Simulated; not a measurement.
Crystal: MnS.

```xyz
2
Lattice="0.0000 2.4735 2.4735 2.4735 0.0000 2.4735 2.4735 2.4735 0.0000" Properties=species:S:1:pos:R:3 pbc="T T T"
Mn    0.0000    0.0000    0.0000
S     3.7102    3.7102    3.7102
```

The cell is a database's computed one.

Base run:

```yaml
Program: an electronic-structure code
Functional: PBEsol
Potentials_or_basis: all-electron LAPW, scalar-relativistic
Cutoff: 344 eV (chosen from the basis error)
Basis_error_allowed: 0.001 eV/atom
k_mesh: 9 × 9 × 9
Occupations: fermi-dirac, width 0.05 eV
Spin: collinear spin, ferromagnetic start
Starting_moments: "[4.0, 0.0] μB"
Hubbard_terms: Mn d U = 8 eV
```

Its results: band gap on the k mesh none (metal or under the smearing width); pressure 68.0 GPa; net moment 4.97 μB per cell; site moments Mn +4.40; S +0.08 μB.

**Question.** The run is repeated on the same cell with these changes: hubbard terms from Mn d U = 8 eV to none. What comes out?

**Answer.** Band gap on the k mesh none (metal or under the smearing width); pressure -3.0 GPa; net moment 0.24 μB per cell; site moments Mn +0.23; S -0.00 μB.

Caveats: the magnetic state may not be the lowest (some runs); the pressure on the cell as given is tens of GPa (some runs); U is the effective U less J, on atomic orbitals that reach past the spheres (some runs); a cell with one magnetic atom can't hold antiferromagnetic order, which such compounds often take (some runs); the moment fell far below its start of 4 μB, so a state of higher moment may lie lower in energy (some runs); semilocal functionals often make such compounds metallic where correlation or magnetic order opens a gap, which also shifts bond lengths (some runs); the starting moments weren't kept (some runs).

Time and hardware: of two timed runs behind this (inputs of 2 atoms), the shorter took 17 s of wall time and the longer 20 s, on 2 threads of Arm Neoverse V2. Launch command: `dft run input.yaml --threads 2 --pin off --max-ram 6144MiB --backend cpu --events-out ev --progress --plain --runs-dir out`. The hosts were shared, and the program was a development build.
